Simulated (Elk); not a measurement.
**ErAs: levels along high-symmetry lines**

```
Er As
1.0
     0.00000    2.87427    2.87427
     2.87427    0.00000    2.87427
     2.87427    2.87427    0.00000
Er As
1 1
Direct
  0.50000 0.50000 0.50000
  0.00000 0.00000 0.00000
```

Atom numbers follow the list: Er1, As2.

Conventional cell: a = 5.749 Å, b = 5.749 Å, c = 5.749 Å, α = 90.00°, β = 90.00°, γ = 90.00°. Er (atom 1) has 6 As at 2.87 Å as nearest neighbours. Around As (atom 2) lie 6 Er at 2.87 Å.

Structure from Materials Project entry mp-1688 (possibly hypothetical), not relaxed further.

Semilocal functionals without a Hubbard term describe localised f shells poorly; where the shell is localised, the real material differs.

Runs of this kind can end on a higher state of the open shell or of the magnetic order, so this needn't be the ground state of the method.

Spin–orbit coupling is left out, though it moves levels of the heavy atoms by tenths of an eV or more.

The calculation used DFT, PBE, all-electron APW+lo, Dirac cores, scalar-relativistic bands (Elk 11.2.3 with local patches).

Numerical set-up: a Γ-centred 10×10×10 k mesh, Fermi–Dirac smearing of 0.0272 eV, R·Kmax = 8 on the mean sphere radius, lmax = 10, spin-polarised from start moments Er1 up, ending with a cell moment of 2.76 μB; no run of a second program bears this one out, and levels, gaps and moments can depend on Elk's basis and start.

Points in fractions of the reciprocal vectors of this cell: Γ (0, 0, 0), X (0.5, 0, 0.5), U (0.625, 0.25, 0.625), K (0.375, 0.375, 0.75), L (0.5, 0.5, 0.5), W (0.5, 0.25, 0.75). The path joins them by straight lines in the order Γ–X–U–K–Γ–L–W–X; legs that retrace an earlier one aren't tabulated. Energies are in eV from the Fermi level.

**Question.** List the spin-up levels at Γ between -20 and 10 eV.

**Answer.** -10.78, -2.99, -2.65, -2.60, -2.53, -1.97, -1.92, -1.87, 1.22, 1.23, 1.23, 2.31 (×2), 2.32, 3.28, 3.29, 4.05, 8.59.

**Question.** List the spin-down levels at K between -20 and 10 eV.

**Answer.** -9.38, -2.28, -2.03, -1.13, -0.76, -0.69, -0.40, -0.05, -0.01, 0.09, 0.44, 2.38, 5.71, 5.77, 6.10, 6.58, 7.81.

**Question.** List the spin-up levels at W between -20 and 10 eV.

**Answer.** -9.41, -2.94, -2.51, -2.49, -2.43, -2.32, -2.06, -2.05, -1.82, -1.79, -1.55, 3.79 (×2), 4.53, 6.05, 6.27, 10.00.

**Question.** What is the band gap?

**Answer.** none: bands cross the Fermi level, a metal.

Run time: the Elk run behind this (2 atoms in its input) needed 4.9 min on one thread of Intel Xeon Platinum 8488C (Sapphire Rapids). Launch command: `OMP_NUM_THREADS=1 elk`. The host was shared with other jobs, which can slow a run.
